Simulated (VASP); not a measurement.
# KI (Fm-3m) in VASP: further runs

KI is run at these levels: LDA, PBEsol, r2SCAN, PBE; tasks: single point.

All numbers are computed with VASP 6.6.1; they aren't measurements. Logs are shortened: lines on timing, memory, paths and dates and some standing lists are left out, and cuts for length are marked.

**What was measured.**

A printed reference work, monograph reports, for a bulk crystal of KI: band gap 6.32 eV.

The results are compared with them further down.

## Step 1: The cell of the first run

The structure is cubic, space group Fm-3m (No. 225). Conventional cell: a = 7.089 Å, b = 7.089 Å, c = 7.089 Å, α = 90.00°, β = 90.00°, γ = 90.00°. Within 4.7 Å of K (site symmetry m-3m) lie 6 I at 3.54 Å. I (site symmetry m-3m) has 6 K at 3.54 Å within 4.7 Å.

## Step 2: Single point, LDA

INCAR reads:

```
SYSTEM = KI
PREC     = Accurate       ! precision mode
ENCUT    = 500            ! plane-wave cutoff, eV
EDIFF    = 1E-6           ! SCF threshold, eV
ISMEAR   = 0              ! smearing method
SIGMA    = 0.01           ! smearing width, eV
LREAL    = .False.        ! projectors in reciprocal space
LASPH    = .True.         ! aspherical terms in the spheres
NELM     = 120            ! most SCF steps
ALGO     = Normal         ! electronic algorithm
ISIF     = 2              ! what is computed and relaxed
LWAVE    = .False.        ! write WAVECAR
LCHARG   = .True.         ! write CHGCAR
LELF     = .True.         ! ELF
LVHAR    = .True.       
NBANDS   = 15             ! bands
GGA_COMPAT= .False.
```

KPOINTS reads:

```
Automatic mesh
0
Gamma
  2 2 2
  0 0 0
```

POSCAR reads:

```
KI
1.0
    0.0000000000      3.5445661365      3.5445661365
    3.5445661365      0.0000000000      3.5445661365
    3.5445661365      3.5445661365      0.0000000000
K I
1 1
Direct
    0.0000000000      0.0000000000      0.0000000000
    0.5000000000      0.5000000000      0.5000000000
```

Potentials or basis: VASP PAW LDA potentials, release 64 (K_sv, I).

Started as:

```console
> cat potpaw_LDA.64/K_sv/POTCAR potpaw_LDA.64/I/POTCAR > POTCAR
> mpirun -np 1 vasp_std > vasp.out
```

OUTCAR:

```text
SYSTEM = KI
   PREC = Accurate
   ENCUT = 500
   EDIFF = 1E-6
   ISMEAR = 0
   LREAL = .False.
   LASPH = .True.
   NELM = 120
   ISIF = 2

 ion  position               nearest neighbor table
   1  0.000  0.000  0.000-   2 3.54   2 3.54   2 3.54   2 3.54   2 3.54   2 3.54
   2  0.500  0.500  0.500-   1 3.54   1 3.54   1 3.54   1 3.54   1 3.54   1 3.54

  LATTYP: Found a face centered cubic cell.
 ALAT       =     7.0891322730

  Lattice vectors:

 A1 = (   0.0000000000,   3.5445661365,   3.5445661365)
 A2 = (   3.5445661365,   0.0000000000,   3.5445661365)
 A3 = (   3.5445661365,   3.5445661365,   0.0000000000)

Analysis of symmetry for initial positions (statically):
=====================================================================
 Subroutine PRICEL returns:
 Original cell was already a primitive cell.

 Routine SETGRP: Setting up the symmetry group for a
 face centered cubic supercell.

 Subroutine GETGRP returns: Found 48 space group operations
 (whereof 48 operations were pure point group operations)
 out of a pool of 48 trial point group operations.

The static configuration has the point symmetry O_h .

Analysis of symmetry for dynamics (positions and initial velocities):
=====================================================================
 Subroutine PRICEL returns:
 Original cell was already a primitive cell.

 Routine SETGRP: Setting up the symmetry group for a
 face centered cubic supercell.

 Subroutine GETGRP returns: Found 48 space group operations
 (whereof 48 operations were pure point group operations)
 out of a pool of 48 trial point group operations.

The dynamic configuration has the point symmetry O_h .

 Subroutine INISYM returns: Found 48 space group operations
 (whereof 48 operations are pure point group operations),
 and found     1 'primitive' translations

----------------------------------------------------------------------------------------

                                     Primitive cell

  volume of cell :      89.0675

  direct lattice vectors                    reciprocal lattice vectors
     0.000000000  3.544566136  3.544566136    -0.141060988  0.141060988  0.141060988
     3.544566136  0.000000000  3.544566136     0.141060988 -0.141060988  0.141060988
     3.544566136  3.544566136  0.000000000     0.141060988  0.141060988 -0.141060988

  length of vectors
     5.012773503  5.012773503  5.012773503     0.244324798  0.244324798  0.244324798

  position of ions in fractional coordinates (direct lattice)
     0.000000000  0.000000000  0.000000000
     0.500000000  0.500000000  0.500000000

  ion indices of the primitive-cell ions
   primitive index   ion index
                 1           1
                 2           2

----------------------------------------------------------------------------------------

 KPOINTS: Automatic mesh

Automatic generation of k-mesh.
 Grid dimensions read from file:
 generate k-points for:    2    2    2

 Generating k-lattice:

  Cartesian coordinates                     Fractional coordinates (reciprocal lattice)
    -0.070530494  0.070530494  0.070530494     0.500000000  0.000000000  0.000000000
     0.070530494 -0.070530494  0.070530494     0.000000000  0.500000000  0.000000000
     0.070530494  0.070530494 -0.070530494     0.000000000  0.000000000  0.500000000

  Length of vectors
     0.122162399  0.122162399  0.122162399

  Shift w.r.t. Gamma in fractional coordinates (k-lattice)
     0.000000000  0.000000000  0.000000000

 Subroutine IBZKPT returns following result:
 ===========================================

 Found      3 irreducible k-points:

 Following reciprocal coordinates:
            Coordinates               Weight
  0.000000  0.000000  0.000000      1.000000
  0.500000  0.000000  0.000000      4.000000
  0.500000  0.500000  0.000000      3.000000
   k-points           NKPTS =      3   k-points in BZ     NKDIM =      3   number of bands    NBANDS=     15
   number of dos      NEDOS =    301   number of ions     NIONS =      2
   total plane-waves  NPLWV =  64000
   dimension x,y,z NGX =    40 NGY =   40 NGZ =   40
   dimension x,y,z NGXF=    80 NGYF=   80 NGZF=   80
   ions per type =               1   1
   NGX,Y,Z   is equivalent  to a cutoff of  13.27, 13.27, 13.27 a.u.
   NGXF,Y,Z  is equivalent  to a cutoff of  26.53, 26.53, 26.53 a.u.
 SYSTEM =  KI
   PREC   = accura    normal or accurate (medium, high low for compatibility)
   ISTART =      0    job   : 0-new  1-cont  2-samecut
   ICHARG =      2    charge: 1-file 2-atom 10-const
   ISPIN  =      1    spin polarized calculation?
   LNONCOLLINEAR =      F non collinear calculations
   LSORBIT =      F    spin-orbit coupling
   LASPH  =      T    aspherical Exc in radial PAW
   ENCUT  =  500.0 eV  36.75 Ry    6.06 a.u.   9.14  9.14  9.14*2*pi/ulx,y,z
   NELM   =    120;   NELMIN=  2; NELMDL= -5     # of ELM steps
   EDIFF  = 0.1E-05   stopping-criterion for ELM
   LREAL  =      F    real-space projection
   EDIFFG = 0.1E-04   stopping-criterion for IOM
   NSW    =      0    number of steps for IOM
   IBRION =     -1    ionic relax: 0-MD 1-quasi-New 2-CG
   NFREE  =      0    steps in history (QN), initial steepest desc. (CG)
   ISIF   =      2    stress and relaxation
   ISYM   =      2    0-nonsym 1-usesym 2-fastsym
   POTIM  = 0.5000    time-step for ionic-motion
   TEBEG  =    0.0;   TEEND  =   0.0 temperature during run
   PSTRESS=    0.0 pullay stress
   NELECT =      16.0000    total number of electrons
   NUPDOWN=      -1.0000    fix difference up-down
   EMIN   =  10.00;   EMAX   =-10.00  energy-range for DOS
   EFERMI =   0.00;   METHOD = LEGACY
   ISMEAR =     0;   SIGMA  =   0.01  broadening in eV -4-tet -1-fermi 0-gaus
   EFERMI_NEDOS =   21; number of points for ismear=-14 and -15
   IALGO  =     38    algorithm
   IMIX   =      4    mixing-type and parameters
     AMIX     =   0.40;   BMIX     =  1.00
     AMIX_MAG =   1.60;   BMIX_MAG =  1.00
  volume/ion in A,a.u.               =      44.53       300.53
  Fermi-wavevector in a.u.,A,eV,Ry     =   0.923723  1.745583 11.609363  0.853264
  Thomas-Fermi vector in A             =   2.049391
   LORBIT       =      0    0 simple, 1 ext, 2 COOP (PROOUT), +10 PAW based schemes
   GGA     = CA    functional components
   LHFCALC =     F    Hartree Fock is set to
   AEXX    =    0.0000 exact exchange contribution
   IVDW    =     0    specifies the selected vdW correction
   LEPSILON=     F    determine dielectric tensor
   LRPA    =     F    only Hartree local field effects (RPA)
 non-spin polarized calculation
 Gauss-broadening in eV      SIGMA  =   0.01
  energy-cutoff  :      500.00
  volume of cell :       89.07
 maximum number of plane-waves:      2276
 NGX is ok and might be reduce to    40
   NGX = 19   NGY = 19   NGZ = 19

 number of electron      15.9999999 magnetization

 Free energy of the ion-electron system (eV)
  ---------------------------------------------------
  ext. energy  EPLUGINS =         0.00000000
  ---------------------------------------------------
  free energy    TOTEN  =        -5.95493139 eV

  energy without entropy =       -5.95493139  energy(sigma->0) =       -5.95493139

 E-fermi :  -0.4539     XC(G=0):  -7.5577

 val. band max:       -0.5782051152   @ k =   0.0000   0.0000   0.0000
 cond. band min:       2.9493118705   @ k =   0.0000   0.0000   0.0000
 fundamental gap:      3.5275169856
 Fermi energy:        -0.4539404614

 k-point     1 :       0.0000    0.0000    0.0000
  band No.  band energies     occupation
      1     -28.8696      2.00000
      2     -12.5907      2.00000
      3     -12.5907      2.00000
      4     -12.5907      2.00000
      5     -11.1093      2.00000
      6      -0.5782      2.00000
      7      -0.5782      2.00000
      8      -0.5782      2.00000
      9       2.9493      0.00000
     10       5.6251      0.00000
     11       5.6251      0.00000
     12       5.6251      0.00000
     13       6.3721      0.00000
     14       6.3721      0.00000
     15       8.8211      0.00000

 k-point     2 :       0.5000    0.0000    0.0000
  band No.  band energies     occupation
      1     -28.8674      2.00000
      2     -12.7389      2.00000
      3     -12.5933      2.00000
      4     -12.5933      2.00000
      5     -10.8302      2.00000
      6      -1.9653      2.00000
      7      -0.9286      2.00000
      8      -0.9286      2.00000
      9       4.5940      0.00000
     10       6.7728      0.00000
     11       7.2911      0.00000
     12       7.2911      0.00000
     13       7.7746      0.00000
     14       7.7746      0.00000
     15       8.2943      0.00000

 k-point     3 :       0.5000    0.5000    0.0000
  band No.  band energies     occupation
      1     -28.8667      2.00000
      2     -12.6377      2.00000
      3     -12.6096      2.00000
      4     -12.6096      2.00000
      5     -10.9650      2.00000
      6      -1.6203      2.00000
      7      -0.9600      2.00000
      8      -0.9600      2.00000
      9       4.0487      0.00000
     10       4.7982      0.00000
     11       7.2625      0.00000
     12       7.8042      0.00000
     13       7.8321      0.00000
     14       8.7014      0.00000
     15       8.7014      0.00000

------------------------ aborting loop because EDIFF is reached ----------------------------------------

  FORCE on cell =-STRESS in cart. coord.  units (eV):
  Direction    XX          YY          ZZ          XY          YZ          ZX
  --------------------------------------------------------------------------------------
  -------------------------------------------------------------------------------------
  Total       -0.3791287     -0.3791287     -0.3791287      0.0000000      0.0000000      0.0000000
  in kB       -6.8198996     -6.8198996     -6.8198996      0.0000000      0.0000000      0.0000000
  external PRESSURE =      -6.8198996 kB  Pullay stress =       0.0000000 kB

 VOLUME and BASIS-vectors are now :
 -----------------------------------------------------------------------------
  energy-cutoff  :      500.00
  volume of cell :       89.07
      direct lattice vectors                 reciprocal lattice vectors
     0.000000000  3.544566136  3.544566136    -0.141060988  0.141060988  0.141060988
     3.544566136  0.000000000  3.544566136     0.141060988 -0.141060988  0.141060988
     3.544566136  3.544566136  0.000000000     0.141060988  0.141060988 -0.141060988

 POSITION                                       TOTAL-FORCE (eV/Angst)
 -----------------------------------------------------------------------------------
      0.00000      0.00000      0.00000         0.000000      0.000000      0.000000
      3.54457      3.54457      3.54457        -0.000000     -0.000000     -0.000000
 -----------------------------------------------------------------------------------
    total drift:                                0.000000     -0.000000     -0.000000

  FREE ENERGIE OF THE ION-ELECTRON SYSTEM (eV)
  ---------------------------------------------------
  free  energy   TOTEN  =        -5.9549313924 eV

  energy  without entropy=       -5.9549313924  energy(sigma->0) =       -5.95493139
```

Run time: 7.1 s. Hardware: 1 thread of Intel Xeon Platinum 8375C at 2.90GHz (Ice Lake), shared host; peak memory 0.19 GiB.

Results:

| Quantity | Value |
| --- | --- |
| Free energy | -5.9549 eV |
| Pressure | -0.7 GPa |
| Band gap on the k mesh | 3.53 eV |

Caveat: the k points lie up to 0.77 Å⁻¹ apart; spin-orbit coupling is left out, which moves the levels of the heavy elements.

## Step 3: Single point, PBEsol

INCAR reads:

```
SYSTEM = KI
  ALGO = Normal
  EDIFF = 1E-6
  ENCUT = 500
  GGA = PS
  GGA_COMPAT = .FALSE.
  ISIF = 2
  ISMEAR = 0
  LASPH = .TRUE.
  LCHARG = .FALSE.
  LREAL = .FALSE.
  LWAVE = .FALSE.
  NBANDS = 15
  NELM = 120
  PREC = Accurate
  SIGMA = 0.01
```

KPOINTS reads:

```
k-points
0
G
  2 2 2
  0 0 0
```

POSCAR is that of step 2.

Potentials or basis: VASP PAW PBE potentials, release 64 (K_sv, I).

Started as:

```console
> cat potpaw_PBE.64/K_sv/POTCAR potpaw_PBE.64/I/POTCAR > POTCAR
> mpirun -np 1 vasp_std > vasp.out
```

Wall time 8.3 s (1 thread of Intel Xeon Platinum 8375C at 2.90GHz (Ice Lake), shared host); peak memory 0.23 GiB.

It converged, with:

```
Free energy            : -5.6584 eV
Pressure               : 0.3 GPa
Band gap on the k mesh : 3.76 eV
```

Levels at points of the mesh, in eV from the valence-band top:
| k point | band 4 | band 5 | band 6 | band 7 | band 8 | band 9 | band 10 | band 11 | band 12 | band 13 |
| --- | --- | --- | --- | --- | --- | --- | --- | --- | --- | --- |
| (0.00, 0.00, 0.00) | -12.02 | -10.50 | 0.00 | 0.00 | 0.00 | 3.76 | 6.37 | 6.37 | 6.37 | 7.09 |
| (0.50, 0.00, 0.00) | -12.03 | -10.23 | -1.34 | -0.34 | -0.34 | 5.35 | 7.55 | 8.00 | 8.00 | 8.57 |
| (0.50, 0.50, 0.00) | -12.04 | -10.35 | -1.02 | -0.37 | -0.37 | 4.80 | 5.59 | 7.97 | 8.55 | 8.61 |

Caveat: the k points lie up to 0.77 Å⁻¹ apart; the PAW data sets were made with another functional, which shifts forces and pressure a little; spin-orbit coupling is left out, which moves the levels of the heavy elements.

## Step 4: Single point, LDA

INCAR reads:

```
SYSTEM = KI
  PREC = Accurate
  ENCUT = 500
  EDIFF = 1E-6
  ISMEAR = 0
  SIGMA = 0.01
  LREAL = .FALSE.
  LASPH = .TRUE.
  NELM = 120
  ALGO = Normal
  ISIF = 2
  LWAVE = .FALSE.
  LCHARG = .FALSE.
  GGA = CA
  NBANDS = 15
  GGA_COMPAT = .FALSE.
```

KPOINTS reads:

```
regular mesh
0
G
  2 2 2
  0 0 0
```

POSCAR is that of step 3.

Potentials or basis: VASP PAW LDA potentials, release 64 (K_sv, I).

Started as:

```console
> cat potpaw_LDA.64/K_sv/POTCAR potpaw_LDA.64/I/POTCAR > POTCAR
> mpirun -np 1 vasp_std > vasp.out
```

Wall time 6.5 s (1 thread of Intel Xeon Platinum 8375C at 2.90GHz (Ice Lake), shared host); peak memory 0.19 GiB.

Results (log left out):

| Item | Value |
| --- | --- |
| Free energy | -5.9549 eV |
| Pressure | -0.7 GPa |
| Band gap on the k mesh | 3.53 eV |

Levels at points of the mesh, in eV from the valence-band top:
```csv
k point,band 5,band 6,band 7,band 8,band 9,band 10,band 11,band 12
"(0.00, 0.00, 0.00)",-10.53,0.00,0.00,0.00,3.53,6.20,6.20,6.20
"(0.50, 0.00, 0.00)",-10.25,-1.39,-0.35,-0.35,5.17,7.35,7.87,7.87
"(0.50, 0.50, 0.00)",-10.39,-1.04,-0.38,-0.38,4.63,5.38,7.84,8.38
```

Caveat: the k points lie up to 0.77 Å⁻¹ apart; spin-orbit coupling is left out, which moves the levels of the heavy elements. Expect the measured gap to be larger: semilocal functionals such as LDA lack the derivative discontinuity.

(Continued in part 2 of 2.)
